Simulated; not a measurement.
# AlCl3: a relaxation, part 3 of 3

Aim: for AlCl3, find the bulk's equilibrium cell.

DFT PBE, scalar-relativistic, plane waves, PAW. The steps go on from the part before.

**4. Second relaxation**

Input file input.yaml:

```yaml
crystal:
  lattice:
    - [3.0148312548, -5.2213665571, 0.0045577211]
    - [3.0148312548, 5.2213665571, 0.0045577211]
    - [-1.9539850071, 0.0, 6.7824172545]
  atoms:
    - { symbol: Al, position: [0.83336629, 0.16663371, 0.0] }
    - { symbol: Al, position: [0.16663371, 0.83336629, 0.0] }
    - { symbol: Cl, position: [0.0733260065, 0.4364563857, 0.8028494275] }
    - { symbol: Cl, position: [0.5635436143, 0.9266739935, 0.1971505725] }
    - { symbol: Cl, position: [0.9266739935, 0.5635436143, 0.1971505725] }
    - { symbol: Cl, position: [0.4364563857, 0.0733260065, 0.8028494275] }
    - { symbol: Cl, position: [0.200318714, 0.200318714, 0.1972787808] }
    - { symbol: Cl, position: [0.799681286, 0.799681286, 0.8027212192] }
basis:
  ecutwfc: 420
kpoints:
  mp_grid: { grid: [6, 6, 4] }
hamiltonian:
  xc: pbe
scf:
  occupations: { method: gaussian, width: 0.02 }
output:
  forces: true
  stress: true
  eigenvalues: true
relax:
  adjacent_minimum: "off"
  f_tol: 0.005
  max_steps: 80
  cell: { stress_tol: 0.05 }
```

Launch:

```console
$ dft run input.yaml --threads 1 --pin off --max-ram 2560MiB --backend cpu --events-out ev --progress --plain --runs-dir out
```

Log, cut to the lines that bear on the results:

```text
Warning: RAYON_NUM_THREADS=1 ignored (pool sized by the plan → 1); use --threads N
[...]
Pseudopotentials: kind: paw
Pseudopotential: Al, paw, valence charge 3, recommended cutoff 420 eV (normal), Al.paw
Pseudopotential: Cl, paw, valence charge 7, recommended cutoff 420 eV (normal), Cl.paw
Functional definition: PBE
[...]
Crystal: 8 atoms, lattice volume = 213.624 Å³
[...]
    - { symbol: Al, position: [0.16663371000000005, 0.8333662900000001, 0.0] }
    - { symbol: Cl, position: [0.07332600650000004, 0.4364563857000001, 0.8028494275] }
    - { symbol: Cl, position: [0.5635436143, 0.9266739935, 0.19715057250000004] }
    - { symbol: Cl, position: [0.9266739935, 0.5635436143, 0.19715057250000004] }
    - { symbol: Cl, position: [0.4364563857000001, 0.07332600650000004, 0.8028494275] }
    - { symbol: Cl, position: [0.200318714, 0.200318714, 0.19727878080000003] }
    - { symbol: Cl, position: [0.7996812860000001, 0.7996812860000001, 0.8027212192000001] }
```

It took 36 s on 1 thread of Intel Xeon Platinum 8488C (Sapphire Rapids), shared host; peak memory 0.59 GiB.

Step by step:

| step | energy from step 1 (eV/cell) | largest force component (eV/Å) | pressure (GPa) | volume (Å³) |
| --- | --- | --- | --- | --- |
| 1 | 0.0000 | 0.0014 | 0.00 | 213.62 |
| 2 | 0.0000 | 0.0014 | 0.00 | 213.62 |

Step 1 is the start. Step 2 repeats the geometry before it on a plane-wave basis chosen anew for that cell, so its energy need not be comparable with the rows above.

Lengths and angles in the start's conventional setting:

|  | before | after | change |
| --- | --- | --- | --- |
| a (Å) | 6.030 | 6.030 | 0.0 % |
| b (Å) | 10.443 | 10.443 | 0.0 % |
| c (Å) | 7.058 | 7.058 | 0.0 % |
| volume (Å³/atom) | 26.70 | 26.70 | 0.0 % |
| shortest distance (Å) | 2.345 | 2.345 | 0.0 % |
| space group (0.01 Å) | C2/m | C2/m | same |

Forces and stress were held to the start's 4 operations: a distortion of lower symmetry was not tested.

**5. Summary of results**

What follows sums up all 3 parts. Changes of volume or cell count from the first structure of part 1.

```
                                                                     quantity                                                                        value
                                            bulk: relaxed cell (conventional)  a = 6.030 Å, b = 10.443 Å, c = 7.058 Å, α = 90.00°, β = 105.98°, γ = 90.00°
                                                   bulk: space group (0.01 Å)                                                                C2/m (No. 12)
                                                                 bulk: volume                                                                26.70 Å³/atom
bulk: formation energy (elements from runs with the same settings, not shown)                                                                -1.56 eV/atom
```

**Reading.** The bulk's relaxed volume is 20.9 % larger than at the start. The shape changed too: the edges of the input's cell moved by +2.0, +2.0, +14.8 %. Layers here are held mostly by dispersion, which this level lacks, so their spacing and the stiffness across them are unreliable there.
